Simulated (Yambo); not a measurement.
# BeSe in Yambo: convergence with bands in self energy

Crystal: BeSe.

```
Se Be
1.0
     0.00000    2.53500    2.53500
     2.53500    0.00000    2.53500
     2.53500    2.53500    0.00000
Se Be
1 1
Direct
  0.75000 0.75000 0.75000
  0.00000 0.00000 0.00000
```

| Quantity | Value |
| --- | --- |
| Program | Yambo 5.3.0 |
| Task | G0W0 quasiparticle levels |
| Functional | LDA |
| Potentials or basis | PseudoDojo 0.4.1 SR LDA standard |
| Cutoff | 1197 eV |
| Density cutoff | 4789 eV |
| k mesh | 6 × 6 × 6 |
| Occupations | fixed |
| Spin | no spin polarisation |
| k mesh of the self-consistent run | 10 × 10 × 10 |
| Form of the LDA | PW92 |
| Random integration of the Coulomb term | yes |
| Direction of the field or of q to 0 | x + y + z |
| Broadening | 0.1 eV |
| States corrected | Γ and the k points of the band edges |
| Frequency dependence of W | plasmon pole |
| Terminator of the band sum in the self-energy | none |
| Quasiparticle equation | linearised (Newton) |
| Imaginary frequency of the plasmon-pole fit | 27.2114 eV |
| Bands in the response | 160 |
| Bands in the self-energy | 30 |
| Cutoff of the response matrix | 8 Ry |
| Cutoff of exchange and Vxc | 88 Ry |
| Bands corrected (first, last) | [10, 12] |

These are the settings of the first run; the series varies bands in self energy, with any setting tied to it.

```csv
bands in self energy,quasiparticle gap at the points computed (eV)
30,4.059
50,4.151
90,4.200
160,4.213
```

Against the tightest run, the quasiparticle gap at the points computed stays within 0.05 eV from 90 on. The tightest run that finished is the yardstick and may itself not be fully converged.

Caveat, for the tightest run too: the potentials hold a filled d shell without the s and p states of that shell, which can shift GW gaps by tenths of an eV, either way; this version prints the column dSc/dw multiplied by 27.2.

Run times: 4 timed runs behind this (inputs of 2 atoms) needed 45 s to 2.8 min of wall time each, on one thread of AMD EPYC 7R43 (Zen 3). The hosts were shared with other jobs, which can slow a run. The ground-state runs before Yambo's aren't counted.
